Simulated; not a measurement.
Rb2Te (Fm-3m): the band gap by level of theory

All numbers come from a PAW code. No magnetic order and no zero-point or thermal motion.

The cell is a 3-atom cell of Rb2Te (Fm-3m) from a materials database; cell and atoms were relaxed with r2SCAN. The symmetry is Fm-3m (No. 225, cubic); conventional cell a = 8.552 Å, 52.13 Å³ an atom. Around Rb lie 4 Te at 3.70 Å; around Te lie 8 Rb at 3.70 Å.

Relaxed lattice by functional, symmetry kept:
```csv
functional,k mesh,a (Å),volume (Å³/atom)
PBE,6×6×6,8.602,53.04
r2SCAN,6×6×6,8.552,52.13
PBEsol,6×6×6,8.433,49.98
LDA,6×6×6,8.272,47.17
```

Band edges at fixed r2SCAN geometry:
```tsv
level	k mesh	gap (eV)	kind	edges	least direct gap (eV)	rough cost
LDA	6×6×6	1.65	indirect	X → Γ	1.86	3 core-seconds
PBE	6×6×6	1.91	indirect	X → Γ	2.12	6 core-seconds
PBE+SOC	6×6×6	1.73	indirect	X → Γ	1.92	27 core-seconds
r2SCAN	6×6×6	2.29	indirect	X → Γ	2.49	9 core-seconds
HSE06	4×4×4	2.66	indirect	X → Γ	2.86	120 core-seconds
HSE06+SOC	4×4×4	2.46	indirect	X → Γ	2.64	17 core-minutes
DDH-PBE0	4×4×4	3.56	indirect	X → Γ	3.75	2.5 core-minutes
PBE0	4×4×4	3.33	indirect	X → Γ	3.52	120 core-seconds
G0W0@PBE (466 empty bands, 120 eV, 4×4×4)	4×4×4	3.26	–	X → Γ (mesh)	–	7 core-minutes
```
PBE: smearing of 0.02 eV; the others have fixed occupations.
Wave cutoffs: 420 eV, 500 eV (r2SCAN).
The G0W0 gap is PBE's gap over the path plus the quasiparticle shift read on the mesh. No extrapolation in bands, cutoff or mesh was made for G0W0.
Costs come from shared machines and give only the order; PBE's includes the band path. The runs had 2 threads of Arm Neoverse V2, with other jobs on the host.

With HSE06 the valence top lies at X and the conduction bottom at Γ, 2.66 eV higher; the smallest vertical gap, at Γ, is 2.86 eV. Spin-orbit coupling changes the PBE gap by -0.19 eV, to 1.73 eV; at Γ the threefold valence level splits into a fourfold and a twofold level 0.62 eV apart, the fourfold one on top. Spin-orbit coupling changes the HSE06 gap by -0.21 eV, to 2.46 eV; at Γ the threefold valence level splits into a fourfold and a twofold level 0.68 eV apart, the fourfold one on top.

Taking G0W0@PBE (466 empty bands, 120 eV, 4×4×4), 3.26 eV, as the yardstick (a computed one, not at the basis limit), PBE0 comes nearest, +0.07 eV off, at about 13 times r2SCAN's cost; G0W0 itself took about 50 times r2SCAN's cost. The others: DDH-PBE0 +0.30, HSE06 -0.60, r2SCAN -0.97, PBE -1.35, LDA -1.61 eV. The yardstick's own error is a tenth of an eV or more. r2SCAN covers 51 % of the step from PBE to HSE06, while HSE06 needs about 13 times r2SCAN's cost (on a coarser mesh). Spin-orbit coupling moves the least or the direct gap by up to 0.22 eV, so it has to be included where a tenth of an eV counts. All these functionals give a gap of the same kind, indirect.

r2SCAN (ground state on 4×4×4): The clamped-ion dielectric constant comes out as 3.20 in all directions. Born charges, averaged over directions: Rb +0.97, Te -1.94 e. PBE (ground state on 4×4×4): The electronic dielectric tensor ε∞ is 3.45 in all directions. Born charges, averaged over directions: Rb +0.98, Te -1.97 e.

Only the levels marked +SOC include spin-orbit coupling.

The meshes of the hybrids are coarse, so their gaps aren't converged to the digits shown.
